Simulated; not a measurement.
**LuH2 (fluorite): zero-pressure volume and bulk modulus with revPBE + D3(BJ)**

The task here is to estimate one member of a computed series from the others.

Program: an electronic-structure code. Level of theory: DFT revPBE + D3(BJ), scalar-relativistic, plane waves, PAW. These are calculated values, not measurements.

## The system as given

Symmetry: Fm-3m, No. 225, cubic system. Conventional cell: a = 5.033 Å, b = 5.033 Å, c = 5.033 Å, α = 90.00°, β = 90.00°, γ = 90.00°. Lu (site symmetry m-3m) has 8 H at 2.18 Å as nearest neighbours. Around H (site symmetry -43m) lie 4 Lu at 2.18 Å.

Coordinates:

```xyz
3
Lattice="0.0000 2.5165 2.5165 2.5165 0.0000 2.5165 2.5165 2.5165 0.0000" Properties=species:S:1:pos:R:3 pbc="T T T"
Lu    0.0000    0.0000    0.0000
H     1.2583    1.2583    1.2583
H     3.7748    3.7748    3.7748
```

An earlier run on this cell at PBE gave -0.67 GPa at 10.624 Å³/atom (8×8×8 mesh), metallic.

Set-up of the first run:

File input.yaml:

```yaml
crystal:
  lattice:
    - [0.0, 2.5165015071, 2.5165015071]
    - [2.5165015071, 0.0, 2.5165015071]
    - [2.5165015071, 2.5165015071, 0.0]
  atoms:
    - { symbol: Lu, position: [0.0, 0.0, 0.0] }
    - { symbol: H, position: [0.25, 0.25, 0.25] }
    - { symbol: H, position: [0.75, 0.75, 0.75] }
basis:
  ecutwfc: 420
  ecutrho_ratio: 4
kpoints:
  mp_grid: { grid: [8, 8, 8] }
hamiltonian:
  xc: revpbe
  dispersion: d3bj
scf:
  occupations: { method: gaussian, width: 0.05 }
output:
  forces: true
  stress: true
  eigenvalues: true
```

Run with:

```bash
dft run input.yaml --threads 4 --pin off --max-ram 6144MiB --backend cpu --events-out ev --progress --plain --runs-dir out
```

Among the steps run: At the given cell; Stepping to 10.303 Å³/atom; Stepping to 10.089 Å³/atom; Volume × 0.98 of the new zero; Volume × 1.02 of the new zero; Volume × 0.96 of the new zero; Volume × 1.04 of the new zero.

One table of the session follows, with a row left open; its other results are not shown here.

| volume (Å³/atom) | energy (meV/atom) | pressure (GPa) |
| --- | --- | --- |
| 9.685 | 5.15 | 4.23 |
| 9.887 | ? | ? |
| 10.089 | 0.00 | -0.03 |
| 10.290 | 1.21 | -1.86 |
| 10.492 | 4.62 | -3.53 |

**Question.** Estimate the row for volume (Å³/atom) = 9.887.

Worked estimate for «energy (meV/atom)». A straight line through the neighbours (9.685, 5.15) and (10.089, 0.00) gives 5.15 + (0.00 − 5.15) × (9.887 − 9.685) / (10.089 − 9.685) = 2.58; a parabola fitted to 3 rows on both sides gives 1.31.

**Answer.** energy (meV/atom): 1.22; pressure (GPa): 2.00. In «energy (meV/atom)» the line misses by +1.36 and the parabola by +0.09.

volume (Å³/atom), energy (meV/atom) and a bar:
```
     9.69        5.1 ##############################
     9.89        1.2 #######
    10.09        0.0 
    10.29        1.2 #######
    10.49        4.6 ###########################
```

Caveats from the session: Against the measured lattice constant a of LuH2, 5.036 Å (powder; “Stabilization of High‐Pressure Phase of Face‐Centered Cubic Lutetium Trihydride at Ambient Conditions”, 2024, pmc:11304239), the calculated 4.947 Å is off by -1.8 %. 2 values of this kind are on record (5.033 to 5.036 Å); this one was drawn at random, those with a stated uncertainty first.

**Measured values.**

From “Stabilization of High‐Pressure Phase of Face‐Centered Cubic Lutetium Trihydride at Ambient Conditions”, 2024, pmc:11304239, for a powder of LuH2: lattice constant a 5.036 ± 0.001 Å.

Time and hardware: 8 of the runs behind this (inputs of 3 atoms) took 0.54 to 0.98 s of wall time each (median 0.55 s), on 4 threads of Arm Neoverse V1. Among them: PBE single point, 0.98 s. The hosts were shared with other jobs. The program was a development build.
